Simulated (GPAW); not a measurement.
Crystal: NbRh.

```xyz
4
Lattice="4.5100 0.0000 0.0000 0.0000 2.8130 0.0000 0.0000 0.0000 4.8080" Properties=species:S:1:pos:R:3 pbc="T T T"
Rh    3.3825    1.4065    1.5770
Rh    1.1275    1.4065    3.2310
Nb    3.3825    0.0000    3.9329
Nb    1.1275    0.0000    0.8751
```

```yaml
Program: GPAW 26.7.0
Task: single point
Functional: PBEsol
Potentials_or_basis: PAW data sets generated in the run's folder for this functional
Cutoff: 600 eV
Basis: pw
k_mesh: 6 × 9 × 6
Occupations: fermi-dirac, width 0.05 eV
Spin: no spin polarisation
```

On this cell: pressure 1.8 GPa; largest force 0.684 eV/Å; band gap on the k mesh none (metal or under the smearing width).

The same run follows on a disturbed copy (atoms moved at random, drawn with an rms of 0.05 Å):

```xyz
4
Lattice="4.5100 0.0000 0.0000 0.0000 2.8130 0.0000 0.0000 0.0000 4.8080" Properties=species:S:1:pos:R:3 pbc="T T T"
Rh    3.4038    1.4135    1.6069
Rh    1.1259    1.3966    3.2613
Nb    3.3816   -0.0337    3.9618
Nb    1.1468   -0.0006    0.8952
```

Question: What changes?

Answer: The energy (extrapolated to zero smearing) moves by +1.3 meV/atom; pressure 1.8 GPa; largest force 0.717 eV/Å; band gap on the k mesh none (metal or under the smearing width).

Forces on the atoms (eV/Å):
```
Rh  -0.051 -0.103 -0.708
Rh   0.046 -0.023  0.627
Nb   0.026  0.053 -0.365
Nb  -0.021  0.072  0.446
```

Stress tensor (GPa, compression positive):
```
 1.44 -0.04  0.14
-0.04 -1.94  0.47
 0.14  0.47  5.98
```

Run times: of two timed runs behind this (PBEsol single point; inputs of 4 atoms), the shorter took 13 min of wall time and the longer 15 min, on one thread of Intel Xeon at 2.5 GHz (Skylake/Cascade Lake). The hosts were shared with other jobs, which can slow a run.
